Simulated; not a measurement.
A plane-wave DFT run (scalar-relativistic PAW potentials unless the input names others): input and command.

```yaml
crystal:
  lattice:
    - [6.6849013989, 0.0, 0.0]
    - [0.0, 0.0, -7.4595292788]
    - [-3.3424506995, 5.7892944332, 3.7297646394]
  atoms:
    - { symbol: Ba, position: [0.3270880659, 0.5853986329, 0.6701606886] }
    - { symbol: Ba, position: [0.3484148325, 0.0911399582, 0.6682418071] }
    - { symbol: Ba, position: [0.6660692777, 0.4207430921, 0.3414844978] }
    - { symbol: Ba, position: [0.6584278239, 0.9027183168, 0.3201130065] }
basis:
  ecutwfc: "30 meV"
kpoints:
  mp_grid: { grid: [6, 6, 6] }
hamiltonian:
  xc: pbesol
scf:
  occupations: { method: gaussian, width: 0.15 }
  max_iter: 75
output:
  forces: true
  eigenvalues: true
  stress: true
```

```bash
dft run input.yaml --threads 1 --pin off --max-ram 2560MiB --backend cpu --events-out ev --progress --plain --runs-dir out
```

Q: Will this input run?

A: The program refuses it, because of a cutoff in the wrong unit (basis.ecutwfc: 420 → "30 meV"). With the sound run's settings it is accepted.

Abridged log:
```
Error: inconsistent input (basis.ecutwfc, kpoints): the smallest per-k basis holds n_pw = 0 plane waves (k-point 1, counted from 0 among those solved) but the deck needs at least 21 band(s) per channel, and no run solves more bands than the smallest per-k basis has plane waves; raise basis.ecutwfc until the smallest per-k basis, which caps the automatic band count, holds at least 21 plane waves
```